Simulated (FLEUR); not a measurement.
# AlIr (Pm-3m) in FLEUR: notebook

The runs below take AlIr through band structure, equation of state, with SCAN.

Everything below comes from runs of FLEUR MaX-R8.1 (later development tree). Logs are shortened: lines on timing, memory, paths and dates and some standing lists are left out, and cuts for length are marked.

**1. Starting point**

Symmetry: Pm-3m, No. 221, cubic system. Conventional cell: a = 2.995 Å, b = 2.995 Å, c = 2.995 Å, α = 90.00°, β = 90.00°, γ = 90.00°. Around Ir (site symmetry m-3m) lie 8 Al at 2.59 Å. Al (site symmetry m-3m) is surrounded by 8 Ir at 2.59 Å.

The cell comes from a database or a generator and needn't be the stable form of this composition.

**2. Band structure, SCAN**

Input file inp.xml:

```xml
<?xml version="1.0" encoding="UTF-8" standalone="no"?>
<fleurInput fleurInputVersion="0.39">
   <comment>
      AlIr                                                                                                
   </comment>
   <calculationSetup>
      <cutoffs Kmax="5.19" Gmax="16.1" GmaxXC="16.1" numbands="0"/>
      <scfLoop itmax="80" minDistance="0.0001" maxIterBroyd="30" imix="Anderson" alpha="0.05" precondParam="0.0" spinf="2.0" sdNocoIR="T"/>
      <coreElectrons ctail="F" frcor="F" kcrel="0" coretail_lmax="0"/>
      <xcFunctional name="LibXC" relativisticCorrections="F">
         <LibXCName exchange="mgga_x_scan" correlation="mgga_c_scan"/>
         <AuxGGA exchange="117" correlation="130"/>
      </xcFunctional>
      <magnetism jspins="1"/>
      <soc l_soc="F" theta="0.0" phi="0.0" spav="F"/>
      <expertModes spex="0" secvar="F"/>
      <geometryOptimization l_f="F" forcealpha="1.0" forcemix="BFGS" epsdisp="0.00001" epsforce="0.00001"/>
      <ldaU l_linMix="F" mixParam="0.05" spinf="1.0"/>
   </calculationSetup>
   <cell>
      <bzIntegration valenceElectrons="42.0" mode="hist" fermiSmearingEnergy="0.00183747">
         <kPointListSelection listName="default-1"/>
         <!-- k-points included here -->
         <xi:include xmlns:xi="http://www.w3.org/2001/XInclude" href="kpts.xml"> </xi:include>
      </bzIntegration>
      <!-- symmetry operations included here -->
[... 36 lines left out ...]
         </electronConfig>
         <energyParameters s="3" p="3" d="3" f="4"/>
         <lo type="SCLO" l="0" n="2" eDeriv="0"/>
         <lo type="SCLO" l="1" n="2" eDeriv="0"/>
         <lo type="SCLO" l="2" n="3" eDeriv="2"/>
         <lo type="SCLO" l="3" n="4" eDeriv="2"/>
      </species>
   </atomSpecies>
   <atomGroups>
      <atomGroup species="Iridium (Ir)">
         <relPos label="                   1">1.000/2.000 1.000/2.000 1.000/2.000</relPos>
         <force calculate="T" relaxXYZ="TTT"/>
      </atomGroup>
      <atomGroup species="Aluminum (Al)">
         <relPos label="                   2">.0000000000 .0000000000 .0000000000</relPos>
         <force calculate="T" relaxXYZ="TTT"/>
      </atomGroup>
   </atomGroups>
   <output dos="F" band="F" slice="F">
      <checks vchk="F" cdinf="F"/>
      <bandDOS minEnergy="-.5*Htr" maxEnergy="0.5*Htr" sigma="0.015" storeEVData="T"/>
      <vacuumDOS vacdos="F" integ="F" star="F" nstars="0" locx1="0.0" locy1="0.0" locx2="0.0" locy2="0.0" nstm="0" tworkf="0.0"/>
      <unfoldingBand unfoldBand="F" supercellX="1" supercellY="1" supercellZ="1"/>
      <plotting iplot="0" polar="F">
         <plot TwoD="T" vec1="  1.0  0.0  0.0" vec2="  0.0  1.0  0.0" vec3="  0.0  0.0  1.0" zero="  0.0  0.0  0.0" file="plot"/>
      </plotting>
      <chargeDensitySlicing numkpt="0" minEigenval="0.0" maxEigenval="0.0" nnne="0" pallst="F"/>
      <specialOutput eonly="F"/>
      <moessbauerParams electricFieldGradient="T" isomerShift="T" coreHyperfine="T" valenceHyperfine="T"/>
      <magneticCircularDichroism mcd="F" energyLo="-10.0" energyUp="0.0"/>
   </output>
  <!-- We include the file relax.xml here to enable relaxations (see documentation) -->
  <xi:include xmlns:xi="http://www.w3.org/2001/XInclude" href="relax.xml"> <xi:fallback/> </xi:include>
</fleurInput>
```

Input file crystal.txt:

```
AlIr
&input cartesian=F /
2.9945548500  0.0000000000  0.0000000000
0.0000000000  2.9945548500  0.0000000000
0.0000000000  0.0000000000  2.9945548500
1.8897261246
1.0 1.0 1.0

2
77 0.5000000000  0.5000000000  0.5000000000
13 0.0000000000  0.0000000000  0.0000000000

&kpt div1=9 div2=9 div3=9 gamma=T /
```

Input file inp.xml (bands):

```
<?xml version="1.0" encoding="UTF-8" standalone="no"?>
<fleurInput fleurInputVersion="0.39">
   <comment>
      AlIr                                                                                                
   </comment>
   <calculationSetup>
      <cutoffs Kmax="5.19" Gmax="16.1" GmaxXC="16.1" numbands="0"/>
      <scfLoop itmax="80" minDistance="0.0001" maxIterBroyd="30" imix="Anderson" alpha="0.05" precondParam="0.0" spinf="2.0" sdNocoIR="T"/>
      <coreElectrons ctail="F" frcor="F" kcrel="0" coretail_lmax="0"/>
      <xcFunctional name="LibXC" relativisticCorrections="F">
         <LibXCName exchange="mgga_x_scan" correlation="mgga_c_scan"/>
         <AuxGGA exchange="117" correlation="130"/>
      </xcFunctional>
      <magnetism jspins="1"/>
      <soc l_soc="F" theta="0.0" phi="0.0" spav="F"/>
      <expertModes spex="0" secvar="F"/>
      <geometryOptimization l_f="F" forcealpha="1.0" forcemix="BFGS" epsdisp="0.00001" epsforce="0.00001"/>
      <ldaU l_linMix="F" mixParam="0.05" spinf="1.0"/>
   </calculationSetup>
   <cell>
      <bzIntegration valenceElectrons="42.0" mode="hist" fermiSmearingEnergy="0.00183747">
         <kPointListSelection listName="path-1"/>
         <!-- k-points included here -->
         <xi:include xmlns:xi="http://www.w3.org/2001/XInclude" href="kpts.xml"> </xi:include>
      </bzIntegration>
      <!-- symmetry operations included here -->
[... 36 lines left out ...]
         </electronConfig>
         <energyParameters s="3" p="3" d="3" f="4"/>
         <lo type="SCLO" l="0" n="2" eDeriv="0"/>
         <lo type="SCLO" l="1" n="2" eDeriv="0"/>
         <lo type="SCLO" l="2" n="3" eDeriv="2"/>
         <lo type="SCLO" l="3" n="4" eDeriv="2"/>
      </species>
   </atomSpecies>
   <atomGroups>
      <atomGroup species="Iridium (Ir)">
         <relPos label="                   1">1.000/2.000 1.000/2.000 1.000/2.000</relPos>
         <force calculate="T" relaxXYZ="TTT"/>
      </atomGroup>
      <atomGroup species="Aluminum (Al)">
         <relPos label="                   2">.0000000000 .0000000000 .0000000000</relPos>
         <force calculate="T" relaxXYZ="TTT"/>
      </atomGroup>
   </atomGroups>
   <output dos="F" band="T" slice="F">
      <checks vchk="F" cdinf="F"/>
      <bandDOS minEnergy="-.5*Htr" maxEnergy="0.5*Htr" sigma="0.015" storeEVData="T"/>
      <vacuumDOS vacdos="F" integ="F" star="F" nstars="0" locx1="0.0" locy1="0.0" locx2="0.0" locy2="0.0" nstm="0" tworkf="0.0"/>
      <unfoldingBand unfoldBand="F" supercellX="1" supercellY="1" supercellZ="1"/>
      <plotting iplot="0" polar="F">
         <plot TwoD="T" vec1="  1.0  0.0  0.0" vec2="  0.0  1.0  0.0" vec3="  0.0  0.0  1.0" zero="  0.0  0.0  0.0" file="plot"/>
      </plotting>
      <chargeDensitySlicing numkpt="0" minEigenval="0.0" maxEigenval="0.0" nnne="0" pallst="F"/>
      <specialOutput eonly="F"/>
      <moessbauerParams electricFieldGradient="T" isomerShift="T" coreHyperfine="T" valenceHyperfine="T"/>
      <magneticCircularDichroism mcd="F" energyLo="-10.0" energyUp="0.0"/>
   </output>
  <!-- We include the file relax.xml here to enable relaxations (see documentation) -->
  <xi:include xmlns:xi="http://www.w3.org/2001/XInclude" href="relax.xml"> <xi:fallback/> </xi:include>
</fleurInput>
```

Potentials or basis: all-electron, FLAPW.

Started as:

```bash
> inpgen -f crystal.txt -profile fastHighL
> # inp.xml edited to the form shown
> fleur_MPI
> fleur_MPI   # second run, on inp.xml (bands)
```

Standard output:

```text
Welcome to FLEUR        (www.flapw.de)
      MaX-Release 8.1          (www.max-centre.eu)
 func_ids         267         263         267         263
 MetaGGA potential functional detected - V_tau will be computed
 Auxiliary Potential for radial basis: exchange=         117  correlation=         130
The functional 'SCAN exchange of Sun, Ruzsinszky, and Perdew' is an exchange functional, it belongs to the 'MGGA' family and is defined in the reference(s):
[1] J. Sun, A. Ruzsinszky, and J. P. Perdew.,  Phys. Rev. Lett. 115, 036402 (2015)
The functional 'SCAN correlation of Sun, Ruzsinszky, and Perdew' is a correlation functional, it belongs to the 'MGGA' family and is defined in the reference(s):
[1] J. Sun, A. Ruzsinszky, and J. P. Perdew.,  Phys. Rev. Lett. 115, 036402 (2015)
 Using same functional for VXC and EXC

 ========== k-point set info ==========
 Selected k-point list: default-1
 k-point list type: mesh
 9 x 9 x 9
 Number of k points: 35

 ------------Calculation Setup---------------------------
 Number of MPI-tasks      :            1
 Number of PE/node        :            1
 Number of OMP-threads    :            1
 Most efficient MPI parallelization for:
           1           5           7          35
 Additional eigenvalue parallelization possible
 Number of basis functions:          539
 Approximate size of matrices (H+S) per k-point:         0.004 GB
 --------------------------------------------------------
The functional 'Hammer, Hansen, and Norskov' is an exchange functional, it belongs to the 'GGA' family and is defined in the reference(s):
[1] B. Hammer, L. B. Hansen, and J. K. Nørskov.,  Phys. Rev. B 59, 7413 (1999)
The functional 'Perdew, Burke & Ernzerhof' is a correlation functional, it belongs to the 'GGA' family and is defined in the reference(s):
[1] J. P. Perdew, K. Burke, and M. Ernzerhof.,  Phys. Rev. Lett. 77, 3865 (1996)
[2] J. P. Perdew, K. Burke, and M. Ernzerhof.,  Phys. Rev. Lett. 78, 1396 (1997)
 Using same functional for VXC and EXC
 Using auxiliary GGA potential for the first iteration of MetaGGA calculation.
 Reset of history
 Reset of history
 Iteration:     1   Distance:      49.68987134 me/bohr^3
The functional 'Hammer, Hansen, and Norskov' is an exchange functional, it belongs to the 'GGA' family and is defined in the reference(s):
[1] B. Hammer, L. B. Hansen, and J. K. Nørskov.,  Phys. Rev. B 59, 7413 (1999)
The functional 'Perdew, Burke & Ernzerhof' is a correlation functional, it belongs to the 'GGA' family and is defined in the reference(s):
[1] J. P. Perdew, K. Burke, and M. Ernzerhof.,  Phys. Rev. Lett. 77, 3865 (1996)
[2] J. P. Perdew, K. Burke, and M. Ernzerhof.,  Phys. Rev. Lett. 78, 1396 (1997)
 Using same functional for VXC and EXC
 Iteration:     2   Distance:      47.61051884 me/bohr^3
The functional 'Hammer, Hansen, and Norskov' is an exchange functional, it belongs to the 'GGA' family and is defined in the reference(s):
[1] B. Hammer, L. B. Hansen, and J. K. Nørskov.,  Phys. Rev. B 59, 7413 (1999)
The functional 'Perdew, Burke & Ernzerhof' is a correlation functional, it belongs to the 'GGA' family and is defined in the reference(s):
[1] J. P. Perdew, K. Burke, and M. Ernzerhof.,  Phys. Rev. Lett. 77, 3865 (1996)
[2] J. P. Perdew, K. Burke, and M. Ernzerhof.,  Phys. Rev. Lett. 78, 1396 (1997)
 Using same functional for VXC and EXC
 Iteration:     3   Distance:      45.20668611 me/bohr^3
The functional 'Hammer, Hansen, and Norskov' is an exchange functional, it belongs to the 'GGA' family and is defined in the reference(s):
[1] B. Hammer, L. B. Hansen, and J. K. Nørskov.,  Phys. Rev. B 59, 7413 (1999)
The functional 'Perdew, Burke & Ernzerhof' is a correlation functional, it belongs to the 'GGA' family and is defined in the reference(s):
[1] J. P. Perdew, K. Burke, and M. Ernzerhof.,  Phys. Rev. Lett. 77, 3865 (1996)
[2] J. P. Perdew, K. Burke, and M. Ernzerhof.,  Phys. Rev. Lett. 78, 1396 (1997)
 Using same functional for VXC and EXC
 Iteration:     4   Distance:       2.99752254 me/bohr^3
The functional 'Hammer, Hansen, and Norskov' is an exchange functional, it belongs to the 'GGA' family and is defined in the reference(s):
[1] B. Hammer, L. B. Hansen, and J. K. Nørskov.,  Phys. Rev. B 59, 7413 (1999)
The functional 'Perdew, Burke & Ernzerhof' is a correlation functional, it belongs to the 'GGA' family and is defined in the reference(s):
[1] J. P. Perdew, K. Burke, and M. Ernzerhof.,  Phys. Rev. Lett. 77, 3865 (1996)
[2] J. P. Perdew, K. Burke, and M. Ernzerhof.,  Phys. Rev. Lett. 78, 1396 (1997)
 Using same functional for VXC and EXC
 Iteration:     5   Distance:       2.81427443 me/bohr^3
The functional 'Hammer, Hansen, and Norskov' is an exchange functional, it belongs to the 'GGA' family and is defined in the reference(s):
[1] B. Hammer, L. B. Hansen, and J. K. Nørskov.,  Phys. Rev. B 59, 7413 (1999)
The functional 'Perdew, Burke & Ernzerhof' is a correlation functional, it belongs to the 'GGA' family and is defined in the reference(s):
[1] J. P. Perdew, K. Burke, and M. Ernzerhof.,  Phys. Rev. Lett. 77, 3865 (1996)
[2] J. P. Perdew, K. Burke, and M. Ernzerhof.,  Phys. Rev. Lett. 78, 1396 (1997)
 Using same functional for VXC and EXC
 Iteration:     6   Distance:       0.73916617 me/bohr^3
The functional 'Hammer, Hansen, and Norskov' is an exchange functional, it belongs to the 'GGA' family and is defined in the reference(s):
[1] B. Hammer, L. B. Hansen, and J. K. Nørskov.,  Phys. Rev. B 59, 7413 (1999)
The functional 'Perdew, Burke & Ernzerhof' is a correlation functional, it belongs to the 'GGA' family and is defined in the reference(s):
[1] J. P. Perdew, K. Burke, and M. Ernzerhof.,  Phys. Rev. Lett. 77, 3865 (1996)
[2] J. P. Perdew, K. Burke, and M. Ernzerhof.,  Phys. Rev. Lett. 78, 1396 (1997)
 Using same functional for VXC and EXC
[... 33 lines left out ...]
[2] J. P. Perdew, K. Burke, and M. Ernzerhof.,  Phys. Rev. Lett. 78, 1396 (1997)
 Using same functional for VXC and EXC
 Iteration:    12   Distance:       0.00213304 me/bohr^3
The functional 'Hammer, Hansen, and Norskov' is an exchange functional, it belongs to the 'GGA' family and is defined in the reference(s):
[1] B. Hammer, L. B. Hansen, and J. K. Nørskov.,  Phys. Rev. B 59, 7413 (1999)
The functional 'Perdew, Burke & Ernzerhof' is a correlation functional, it belongs to the 'GGA' family and is defined in the reference(s):
[1] J. P. Perdew, K. Burke, and M. Ernzerhof.,  Phys. Rev. Lett. 77, 3865 (1996)
[2] J. P. Perdew, K. Burke, and M. Ernzerhof.,  Phys. Rev. Lett. 78, 1396 (1997)
 Using same functional for VXC and EXC
 Iteration:    13   Distance:       0.00305071 me/bohr^3
The functional 'Hammer, Hansen, and Norskov' is an exchange functional, it belongs to the 'GGA' family and is defined in the reference(s):
[1] B. Hammer, L. B. Hansen, and J. K. Nørskov.,  Phys. Rev. B 59, 7413 (1999)
The functional 'Perdew, Burke & Ernzerhof' is a correlation functional, it belongs to the 'GGA' family and is defined in the reference(s):
[1] J. P. Perdew, K. Burke, and M. Ernzerhof.,  Phys. Rev. Lett. 77, 3865 (1996)
[2] J. P. Perdew, K. Burke, and M. Ernzerhof.,  Phys. Rev. Lett. 78, 1396 (1997)
 Using same functional for VXC and EXC
 Iteration:    14   Distance:       0.00057681 me/bohr^3
The functional 'Hammer, Hansen, and Norskov' is an exchange functional, it belongs to the 'GGA' family and is defined in the reference(s):
[1] B. Hammer, L. B. Hansen, and J. K. Nørskov.,  Phys. Rev. B 59, 7413 (1999)
The functional 'Perdew, Burke & Ernzerhof' is a correlation functional, it belongs to the 'GGA' family and is defined in the reference(s):
[1] J. P. Perdew, K. Burke, and M. Ernzerhof.,  Phys. Rev. Lett. 77, 3865 (1996)
[2] J. P. Perdew, K. Burke, and M. Ernzerhof.,  Phys. Rev. Lett. 78, 1396 (1997)
 Using same functional for VXC and EXC
 Iteration:    15   Distance:       0.00041750 me/bohr^3
The functional 'Hammer, Hansen, and Norskov' is an exchange functional, it belongs to the 'GGA' family and is defined in the reference(s):
[1] B. Hammer, L. B. Hansen, and J. K. Nørskov.,  Phys. Rev. B 59, 7413 (1999)
The functional 'Perdew, Burke & Ernzerhof' is a correlation functional, it belongs to the 'GGA' family and is defined in the reference(s):
[1] J. P. Perdew, K. Burke, and M. Ernzerhof.,  Phys. Rev. Lett. 77, 3865 (1996)
[2] J. P. Perdew, K. Burke, and M. Ernzerhof.,  Phys. Rev. Lett. 78, 1396 (1997)
 Using same functional for VXC and EXC
 Iteration:    16   Distance:       0.00008984 me/bohr^3

 ********************************************************************
 Run finished successfully
 Stop message:
   all done
 ********************************************************************
```

Wall time 70 s (1 thread of Arm Neoverse V2, shared host); peak memory 0.09 GiB.

Results:

```
Free energy                                           : -492537.9762 eV
Band gap along the path                               : none (metal or under the smearing width)
Valence electrons inside the program's atomic spheres : Ir 30.08; Al 8.73 (radii Ir 2.6, Al 1.89 bohr)
```

Levels at the corners of the path, in eV from the Fermi level:
```
point  band 17  band 18  band 19  band 20  band 21  band 22  band 23  band 24  band 25  band 26
    Γ    -6.22    -6.22    -2.05    -2.05    -2.05     4.48     4.48     4.48    10.41    10.41
    X    -7.71    -5.34    -4.05    -4.05    -1.77     0.30     5.95     9.40     9.40    12.06
    M    -6.20    -3.63    -3.63    -3.61    -3.61    -0.15     2.15     5.56     9.76    12.95
    Γ    -6.22    -6.22    -2.05    -2.05    -2.05     4.48     4.48     4.48    10.41    10.41
    R    -7.30    -7.30    -0.03    -0.03     1.59     1.83     1.83     1.83     6.24     8.00
    X    -7.71    -5.34    -4.05    -4.05    -1.77     0.30     5.95     9.40     9.40    12.06
    M    -6.20    -3.63    -3.63    -3.61    -3.61    -0.15     2.15     5.56     9.76    12.95
    R    -7.30    -7.30    -0.03    -0.03     1.59     1.83     1.83     1.83     6.24     8.00
```

Core levels (eV from the Fermi level):
```tsv
atom	levels
1 Ir	1s1/2 -76019.5, 2s1/2 -13284.2, 2p1/2 -12722.4, 2p3/2 -11094.7, 3s1/2 -3103.0, 3p1/2 -2851.9, 3p3/2 -2495.4, 4s1/2 -658.0, 3d3/2 -2077.4, 3d5/2 -2000.4, 4p1/2 -552.1, 4p3/2 -467.8, 4d3/2 -294.5, 4d5/2 -278.9
2 Al	1s1/2 -1506.4
```

Caveat: the meta-GGA is that of a development version, with a GGA for the radial functions and cores and without core tails; spin-orbit coupling is left out, which moves the levels of the heavy elements.

**3. Equation of state, SCAN, 12.62 Å³/atom (volume scaled by 0.94)**

Changes to inp.xml since step 2:

```diff
@@ -6,3 +6,3 @@
    <calculationSetup>
-      <cutoffs Kmax="5.19" Gmax="16.1" GmaxXC="16.1" numbands="0"/>
+      <cutoffs Kmax="5.36" Gmax="16.6" GmaxXC="16.6" numbands="0"/>
       <scfLoop itmax="80" minDistance="0.0001" maxIterBroyd="30" imix="Anderson" alpha="0.05" precondParam="0.0" spinf="2.0" sdNocoIR="T"/>
@@ -27,3 +27,3 @@
       <xi:include xmlns:xi="http://www.w3.org/2001/XInclude" href="sym.xml"> </xi:include>
-      <bulkLattice scale="1.0">
+      <bulkLattice scale="0.9795861087">
          <bravaisMatrix>
@@ -37,3 +37,3 @@
       <species name="Iridium (Ir)" element="Ir" atomicNumber="77">
-         <mtSphere radius="2.6" gridPoints="877" logIncrement="0.015"/>
+         <mtSphere radius="2.52" gridPoints="877" logIncrement="0.015"/>
          <atomicCutoffs lmax="10" lnonsphr="10"/>
@@ -55,3 +55,3 @@
       <species name="Aluminum (Al)" element="Al" atomicNumber="13">
-         <mtSphere radius="1.89" gridPoints="625" logIncrement="0.018"/>
+         <mtSphere radius="1.83" gridPoints="625" logIncrement="0.018"/>
          <atomicCutoffs lmax="8" lnonsphr="8"/>
```

Potentials or basis: all-electron, FLAPW.

Started as:

```bash
> inpgen -f crystal.txt -profile fastHighL
> # inp.xml edited to the form shown
> fleur_MPI
```

It took 69 s on 1 thread of Arm Neoverse V2, shared host; peak memory 0.09 GiB.

It converged, with:

| Property | Result |
| --- | --- |
| Free energy | -492537.9588 eV |
| Band gap on the k mesh | none (metal or under the smearing width) |
| Valence electrons inside the program's atomic spheres | Ir 29.88; Al 8.68 (radii Ir 2.52, Al 1.83 bohr) |

Caveat: the meta-GGA is that of a development version, with a GGA for the radial functions and cores and without core tails.

**4. Equation of state, SCAN, 12.89 Å³/atom (volume scaled by 0.96)**

Changes to inp.xml since step 3:

```diff
@@ -27,3 +27,3 @@
       <xi:include xmlns:xi="http://www.w3.org/2001/XInclude" href="sym.xml"> </xi:include>
-      <bulkLattice scale="0.9795861087">
+      <bulkLattice scale="0.9864848297">
          <bravaisMatrix>
```

Started as:

```bash
> inpgen -f crystal.txt -profile fastHighL
> # inp.xml edited to the form shown
> fleur_MPI
```

It took 71 s on 1 thread of Arm Neoverse V2, shared host; peak memory 0.09 GiB.

It converged, with:

```yaml
Free_energy: -492537.9855 eV
Band_gap_on_the_k_mesh: none (metal or under the smearing width)
Valence_electrons_inside_the_program's_atomic_spheres: Ir 29.83; Al 8.67 (radii Ir 2.52, Al 1.83 bohr)
```

Caveat: the meta-GGA is that of a development version, with a GGA for the radial functions and cores and without core tails.

**5. Equation of state, SCAN, 13.43 Å³/atom**

Changes to inp.xml since step 4:

```diff
@@ -27,3 +27,3 @@
       <xi:include xmlns:xi="http://www.w3.org/2001/XInclude" href="sym.xml"> </xi:include>
-      <bulkLattice scale="0.9864848297">
+      <bulkLattice scale="1.0000000000">
          <bravaisMatrix>
```

Started as:

```bash
> inpgen -f crystal.txt -profile fastHighL
> # inp.xml edited to the form shown
> fleur_MPI
```

Run time: 75 s. Hardware: 1 thread of Arm Neoverse V2, shared host; peak memory 0.09 GiB.

The run converged. Its results:

```yaml
Free_energy: -492537.9798 eV
Band_gap_on_the_k_mesh: none (metal or under the smearing width)
Valence_electrons_inside_the_program's_atomic_spheres: Ir 29.74; Al 8.63 (radii Ir 2.52, Al 1.83 bohr)
```

Caveat: the meta-GGA is that of a development version, with a GGA for the radial functions and cores and without core tails.

(Continued in part 2 of 2.)
